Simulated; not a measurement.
Ionic part of the dielectric constant of BP at 3 GPa, mode by mode

The calculation used an electronic-structure code, DFT LDA, scalar-relativistic, plane waves, PAW. Plane waves to 420 eV; Γ-centred k mesh 12×12×6; fixed occupations. No spin polarisation. Phonons by linear response, acoustic sum rule imposed.

The structure is hexagonal, space group P6_3mc (No. 186). The conventional cell has a = 3.141 Å, b = 3.141 Å, c = 5.213 Å, α = 90.00°, β = 90.00°, γ = 120.00°. Around B (site symmetry 3m) lie 4 P at 1.93 to 1.95 Å. P (site symmetry 3m) has 4 B at 1.93 to 1.95 Å as nearest neighbours.

The run warned that the force constants aren't converged on this k mesh, so the frequencies and all that is formed from them are rough.

The primitive cell has V = 44.53 Å³ and ε∞,yy = 8.982. Each polar mode adds Δε = (4.92064×10⁷/V)·S/ν² along y, with S its oscillator strength in e²/amu, ν in cm⁻¹ and V in Å³.

Problem. From these modes, find each Δε and ε0,yy.
```
ν (cm⁻¹) S_yy (e²/amu)
   831.0         0.1265
```

Solution.
```json
{"ν (cm⁻¹)": "831.0", "Δε": "0.20"}
```

The sum is 0.202, so ε0,yy = 9.18; the run's tensor has 9.18.

Problem. Where do the longitudinal modes lie for a wave vector along y?

Solution. At 840 cm⁻¹. The Lyddane–Sachs–Teller product Π(ν_LO/ν_TO)² = 1.02 matches ε0/ε∞ = 1.02.

This wurtzite form isn't the usual stable structure of the compound at low pressure.

Cost: 1 run of about 1.6 core-minutes, on Intel Xeon Platinum 8488C (Sapphire Rapids) (shared hosts).